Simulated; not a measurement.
**SrSi: the effect of functional**

Crystal: SrSi.

```
CELL_PARAMETERS angstrom
2.41500 -5.66500 0.00000
2.41500 5.66500 0.00000
0.00000 0.00000 4.04000
ATOMIC_POSITIONS crystal
Sr 0.36000 0.64000 0.25000
Sr 0.64000 0.36000 0.75000
Si 0.06600 0.93400 0.25000
Si 0.93400 0.06600 0.75000
```

Alike in all runs:

```yaml
Program: an electronic-structure code
Task: band structure
Potentials_or_basis: all-electron LAPW, scalar-relativistic
Basis_error_allowed: 0.002 eV/atom
k_mesh: 6 × 6 × 7
Occupations: fermi-dirac, width 0.05 eV
Spin: no spin polarisation
```

| functional | cutoff | pressure (GPa) | largest force (eV/Å) |
| --- | --- | --- | --- |
| PBEsol | 159 eV (chosen from the basis error) | ? | ? |
| LDA | 159 eV (chosen from the basis error) | -3.1 | 0.31 |
| r2SCAN | 158 eV (chosen from the basis error) | -0.1 | 0.34 |

What does the run with functional PBEsol give?

Pressure -1.7 GPa; largest force 0.29 eV/Å.

Wall-clock times with 4 atoms in the input: LDA band structure, 26 s; PBEsol band structure, 27 s; r2SCAN band structure, 30 s. They ran on 2 threads of Arm Neoverse V1. The times give a sense of scale, and aren't a controlled comparison. The hosts were shared, and the program was a development build.
